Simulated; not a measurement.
Here is a calculation.

input.yaml

```yaml
crystal:
  lattice:
    - [0.0, 2.7675, 2.7675]
    - [2.7675, 0.0, 2.7675]
    - [2.7675, 2.7675, 0.0]
  atoms:
    - { symbol: Ir, position: [0.75, 0.75, 0.75] }
    - { symbol: Ir, position: [0.25, 0.25, 0.25] }
    - { symbol: P, position: [0.0, 0.0, 0.0] }
hamiltonian:
  xc: pbe
  pseudopotentials: { kind: paw }
kpoints:
  mp_grid: { grid: [8, 8, 8] }
scf:
  occupations: { method: fermi_dirac, width: 0.05 }
output:
  forces: true
  stress: true
  eigenvalues: true
```

Potentials or basis: built-in PAW.

Run with:

```sh
$ dft run input.yaml --threads 2 --pin off --max-ram 5120MiB --backend cpu --events-out ev --progress --plain --runs-dir out
```

**Question.** Predict the band gap on the k mesh.

**Answer.** None (metal or under the smearing width).

**Question.** What does it give for the pressure?

**Answer.** 8.2 GPa.

The run has no spin-orbit coupling, so splittings on Ir are missing.
